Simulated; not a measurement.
GdSn3, relaxation

input.yaml:

```yaml
crystal:
  lattice:
    - [4.65247187, 0.0, 4.65247187]
    - [0.0, 4.65247187, 0.0]
    - [4.65247187, 0.0, -4.65247187]
  atoms:
    - { symbol: Sn, position: [0.25, 0.5, 0.75] }
    - { symbol: Sn, position: [0.75, 0.5, 0.25] }
    - { symbol: Sn, position: [0.0, 0.0, 0.5] }
    - { symbol: Sn, position: [0.5, 0.0, 0.0] }
    - { symbol: Sn, position: [0.25, 0.5, 0.25] }
    - { symbol: Sn, position: [0.75, 0.5, 0.75] }
    - { symbol: Gd, position: [0.0, 0.0, 0.0] }
    - { symbol: Gd, position: [0.5, 0.0, 0.5] }
  symmetry: { detect: false, time_reversal: true }
kpoints:
  mp_grid: { grid: [4, 5, 4], shift: [0, 0, 0] }
magnetization:
  spin_polarized: true
scf:
  occupations: { method: fermi_dirac }
  lower_state_search: "off"
hamiltonian:
  pseudopotentials: { kind: paw }
  xc: pbe
basis:
  ecutwfc: 420
  fft_grid_basis: typed
relax:
  max_steps: 60
  cell: { p_target: 0.0 }
  f_tol: 0.03
output:
  forces: true
  stress: true
  eigenvalues: true
  bader: true
  populations: true
  elf: true
  write_potential: true
  volumetric_format: npy
  dos:
    e_range: [-12, 8]
    de: 0.05
    projected: { site_lists: { Gd: [Gd], Sn: [Sn] } }
checkpoint:
  read: saved_state
```

Launch command:

```bash
dft run input.yaml --threads 2 --pin off --max-ram 4096MiB --backend cpu --events-out ev --progress --plain --runs-dir out
```

Origin of the cell: a database entry, scaled a little.

The smearing width isn't typed, so it takes its default of 0.1 eV.

The saved state is a converged single point of the same cell, with its larger moments on Gd7 down, Gd8 up.

The program first moved the atoms by about 0.01 Å at random, to leave a saddle point that the symmetry would hold.

Steps («new basis» is an SCF on plane waves selected anew at the same cell):

```json
{"step": "1", "ΔF (meV/atom)": "0.0", "max force component (eV/Å)": "0.069", "P (GPa)": "3.35", "volume (Å³)": "201.41", "SCF iterations": "8", "step was": "accepted"}
{"step": "2", "ΔF (meV/atom)": "-9.2", "max force component (eV/Å)": "0.032", "P (GPa)": "-1.66", "volume (Å³)": "219.88", "SCF iterations": "12", "step was": "accepted"}
{"step": "3", "ΔF (meV/atom)": "-14.2", "max force component (eV/Å)": "0.005", "P (GPa)": "-0.19", "volume (Å³)": "213.46", "SCF iterations": "10", "step was": "accepted"}
{"step": "4", "ΔF (meV/atom)": "-14.5", "max force component (eV/Å)": "0.000", "P (GPa)": "0.01", "volume (Å³)": "212.70", "SCF iterations": "9", "step was": "accepted"}
{"step": "5", "ΔF (meV/atom)": "-14.8", "max force component (eV/Å)": "0.000", "P (GPa)": "0.01", "volume (Å³)": "212.70", "SCF iterations": "9", "step was": "new basis"}
```

Step 1, with forces in eV/Å:

```xyz
8
Lattice="4.652 0.000 4.652 0.000 4.652 0.000 4.652 0.000 -4.652" Properties=species:S:1:pos:R:3:forces:R:3 pbc="T T T" step=1
Sn    4.653    2.316   -2.328   -0.005    0.069    0.001
Sn    4.654    2.335    2.331    0.012   -0.020   -0.018
Sn    2.322    0.008   -2.323    0.008   -0.014   -0.016
Sn    2.327    0.007    2.334   -0.038   -0.008   -0.040
Sn    2.332    2.330    0.007   -0.045    0.006   -0.008
Sn    6.978    2.336   -0.001   -0.023   -0.023    0.019
Gd   -0.009    0.000   -0.005    0.054    0.005    0.052
Gd    4.645    0.007    0.000    0.036   -0.016    0.011
```

Step 2, with forces in eV/Å:

```xyz
8
Lattice="4.776 0.000 4.776 0.000 4.819 0.000 4.776 0.000 -4.776" Properties=species:S:1:pos:R:3:forces:R:3 pbc="T T T" step=2
Sn    4.774    2.420   -2.385   -0.004   -0.023    0.005
Sn    4.778    2.411    2.387   -0.011    0.009    0.014
Sn    2.388    0.005   -2.387   -0.002    0.000    0.006
Sn    2.382    0.006    2.386    0.031   -0.001    0.022
Sn    2.382    2.415    0.002    0.023   -0.004   -0.003
Sn    7.162    2.411    0.002    0.013    0.006   -0.006
Gd    0.004    0.003    0.007   -0.032    0.006   -0.032
Gd    4.778    0.003    0.003   -0.018    0.006   -0.005
```

Step 3, with forces in eV/Å:

```xyz
8
Lattice="4.726 0.000 4.726 0.000 4.778 0.000 4.726 0.000 -4.726" Properties=species:S:1:pos:R:3:forces:R:3 pbc="T T T" step=3
Sn    4.725    2.394   -2.361   -0.002   -0.003    0.002
Sn    4.727    2.393    2.364   -0.005    0.003    0.003
Sn    2.362    0.006   -2.362    0.001   -0.002    0.001
Sn    2.361    0.005    2.364    0.005   -0.002    0.003
Sn    2.361    2.394    0.003    0.005   -0.001   -0.002
Sn    7.088    2.393    0.001    0.003    0.002   -0.001
Gd   -0.001    0.003    0.002   -0.005    0.002   -0.005
Gd    4.725    0.004    0.002   -0.003    0.001   -0.001
```

Step 5, with forces in eV/Å:

```xyz
8
Lattice="4.707 0.000 4.707 0.000 4.800 0.000 4.707 0.000 -4.707" Properties=species:S:1:pos:R:3:forces:R:3 pbc="T T T" step=5
Sn    4.706    2.405   -2.352    0.000    0.000    0.000
Sn    4.706    2.405    2.355    0.000    0.000    0.000
Sn    2.352    0.005   -2.352    0.000    0.000    0.000
Sn    2.352    0.005    2.355    0.000    0.000    0.000
Sn    2.352    2.405    0.002    0.000    0.000    0.000
Sn    7.059    2.405    0.002    0.000    0.000    0.000
Gd   -0.001    0.004    0.002    0.000    0.000    0.000
Gd    4.706    0.004    0.002    0.000    0.000    0.000
```

- Free energy lowered by: 14.8 meV/atom
- Volume change: 5.61 %
- Final pressure: 0.01 GPa
- Relaxation steps listed: 5
- Formation energy (elements under the same functional, gases as molecules, uncorrected): -0.474 eV/atom
- Site moments at the end (small spheres, which read low): Gd7 -6.9, Gd8 +6.9 μB
- Total moment: 0.00 μB

Caveats: f shells without a U or exact exchange are poorly placed; no spin-orbit coupling, though heavy elements are present; the displaced walk ended near the symmetry of the start; the program displaced the start to leave a saddle point.

It ran for 11 min on 2 threads of Arm Neoverse V2, with other jobs on the host, peak memory 1.1 GiB, from a saved density.
